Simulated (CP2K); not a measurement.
Runs of CP2K 2026.2 on SnS2 (Berndtite-2T). Symmetry: P-3m1, No. 164, trigonal system. Conventional cell: a = 3.639 Å, b = 3.639 Å, c = 5.868 Å, α = 90.00°, β = 90.00°, γ = 120.00°. Sn (site symmetry -3m) is surrounded by 6 S at 2.56 Å. S (site symmetry 3m) has 3 Sn at 2.56 Å as nearest neighbours. 

```tsv
task	level	potentials or basis	smearing	EPS_DEFAULT	NGRIDS	CUTOFF of the grids	points a segment of the path (NPOINTS)	bands added on the path	gap on the mesh (eV)	pressure (GPa)	largest force (eV/Å)
single point	PBEsol	POTENTIAL_UZH Sn GTH-PBE-q4, S GTH-PBE-q6; TZVP-MOLOPT-PBE-GTH basis	fermi-dirac 0.05 eV	1.0E-10	4	450 Ry	-	-	1.31	4.5	0.60
band structure	LDA	GTH_POTENTIALS Sn GTH-PADE-q4, S GTH-PADE-q6; TZVP-MOLOPT-PBE-GTH basis	fermi-dirac 0.1 eV	1.0E-9	5	450 Ry	10	4	1.21	(c)	0.01
band structure	TB-mBJ	POTENTIAL_UZH Sn GTH-PBE-q4, S GTH-PBE-q6; TZVP-MOLOPT-PBE-GTH basis	fermi-dirac 0.05 eV	1.0E-9	5	675 Ry	10	4	(b)	-	-
band structure	r2SCAN	POTENTIAL_UZH Sn GTH-SCAN-q4, S GTH-SCAN-q6; TZVP-MOLOPT-SCAN-GTH basis	fermi-dirac 0.01 eV	1.0E-9	5	675 Ry	8	4	(a)	-2.9	0.57
band structure	PBEsol	POTENTIAL_UZH Sn GTH-PBE-q4, S GTH-PBE-q6; TZVP-MOLOPT-PBE-GTH basis	fermi-dirac 0.0259 eV	1.0E-9	5	450 Ry	8	2	1.31	4.6	0.60
```

Alike in all rows: no spin polarisation; cell as given; k mesh 8 × 8 × 5.

**Question.** Estimate the missing entries.

**Answer.** (a) 1.63; (b) 1.82; (c) -1.1.

Caveats: spin-orbit coupling is left out, which moves the levels of the heavy elements; the basis of atomic orbitals isn't converged, which shifts pressures, moduli and gaps; the potentials were made for another functional, which shifts forces and pressure (some runs); this functional lacks dispersion, which binds the layers, so the pressure and a relaxed spacing across them are unreliable (some runs); an odd mesh through Γ misses points on the zone boundary, where band edges often lie (some runs); this is a model potential without an energy functional, so only levels have meaning (some runs).

A k mesh can miss the band edges, and the runs leave out spin-orbit coupling on Sn.

Wall time of the runs with 3 atoms in the input: LDA band structure, 13 s; PBEsol band structure, 14 s; r2SCAN band structure, 37 s; PBEsol single point, 48 s; TB-mBJ band structure, 89 s. They ran on one thread of AMD EPYC 7571 or Arm Neoverse V1. Launch command of the longest: `OMP_NUM_THREADS=1 cp2k.psmp -i sns2_bands.inp -o sns2_bands.out`. The times give a sense of scale, and aren't a controlled comparison. The hosts were shared with other jobs, which can slow a run.
